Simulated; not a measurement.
Here is a calculation.

The input input.yaml:

```yaml
crystal:
  lattice:
    - [2.8837, 0.0, 0.0]
    - [0.0, 4.1062, 0.0]
    - [-0.6445746915, 0.0, 4.6226773873]
  atoms:
    - { symbol: Ni, position: [0.0387, 0.75, 0.1748], spin: 0.25 }
    - { symbol: Ni, position: [0.9613, 0.25, 0.8252], spin: 0.25 }
    - { symbol: Ti, position: [0.5887, 0.25, 0.2816], spin: 0.25 }
    - { symbol: Ti, position: [0.4113, 0.75, 0.7184], spin: 0.25 }
hamiltonian:
  xc: pbesol
  pseudopotentials: { kind: paw }
magnetization:
  spin_polarized: true
  initial_magnetization: 1.0
  spin_locking: { lock_magnetization: hard }
kpoints:
  mp_grid: { grid: [8, 6, 5] }
scf:
  occupations: { method: fermi_dirac, width: 0.05 }
  lower_state_search: "off"
output:
  forces: true
  stress: true
  eigenvalues: true
```

Potentials or basis: built-in PAW.

Run with:

```sh
$ dft run input.yaml --threads 2 --pin off --max-ram 5632MiB --backend cpu --events-out ev --progress --plain --runs-dir out
```

(1) Predict the largest force.

(2) What does it give for the pressure?

## Answers

(1) 0.091 eV/Å.

(2) -5.5 GPa.

Caveat: the total moment is fixed, so each spin has its own Fermi level; the PAW data sets come from PBE, with cores solved anew for the run's functional, which leaves a small shift of forces and pressure; the thresholds are loose for stress.

Cost: the PBEsol single point behind this (4 atoms in its input) took 37 s of wall time on 2 threads of Intel Xeon at 2.5 GHz (Skylake/Cascade Lake), with a peak memory of 0.55 GiB. The host was shared with other jobs. The program was a development build.
